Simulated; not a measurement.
## Cu3AsSe4: the effect of Hubbard term

The system is Cu3AsSe4.

```xyz
8
Lattice="-2.7797 2.7797 5.5251 2.7797 -2.7797 5.5251 2.7797 2.7797 -5.5251" Properties=species:S:1:pos:R:3 pbc="T T T"
Se    1.3690    1.3690    4.1013
Se    1.3690   -1.3690    6.9488
Se    1.4108    1.4108   -1.4238
Se   -1.3690    1.3690    6.9488
As    0.0000    0.0000    0.0000
Cu    0.0000    0.0000    5.5251
Cu    0.0000    2.7797    2.7625
Cu    2.7797    0.0000    2.7625
```

The cell comes from a database or a generator and needn't be the stable form of this composition.

Alike in all runs:

* Program: an electronic-structure code
* Task: projected density of states
* Functional: PBEsol
* Potentials or basis: built-in PAW
* Cutoff: 420 eV (not typed: the program's choice for these potentials)
* k mesh: 7 × 7 × 7
* Occupations: fermi-dirac, width 0.05 eV
* Spin: no spin polarisation
* Hubbard projectors: ortho-atomic (the default)
* Double counting: fll (the default)

| Hubbard term | pressure (GPa) | largest force (eV/Å) |
| --- | --- | --- |
| none | -1.1 | 0.24 |
| Cu d U = 1 eV | -1.2 | 0.13 |
| Cu d U = 2 eV | -1.2 | 0.03 |
| Cu d U = 3 eV | ? | ? |
| Cu d U = 4 eV | -1.1 | 0.19 |
| Cu d U = 5 eV | -1.0 | 0.27 |
| Cu d U = 6 eV | -0.9 | 0.35 |
| Cu d U = 8 eV | -0.6 | 0.49 |

Question: What does the run with Hubbard term Cu d U = 3 eV give?

Answer: Pressure -1.2 GPa; largest force 0.09 eV/Å.

Worked out: A parabola through the other rows of the pressure, of slope 0.0372 GPa per eV there, gives -1.2 GPa, against the run's -1.2. The largest force follows no smooth curve through the other rows.

Caveats: the run has no spin polarisation; the PAW data sets come from PBE, with cores solved anew for the run's functional, which leaves a small shift of forces and pressure; the density of states is complete only up to the lowest level of the last band computed; U without spin polarisation on a metal has little footing (some runs).

Timing: 8 timed runs behind this (inputs of 8 atoms) took 69 to 75 s of wall time each (median 73 s), on 4 threads of Arm Neoverse V2. Launch command: `dft run input.yaml --threads 4 --pin off --max-ram 11264MiB --backend cpu --events-out ev --progress --plain --runs-dir out`. The hosts were shared, so the times are rough. The program was a development build.
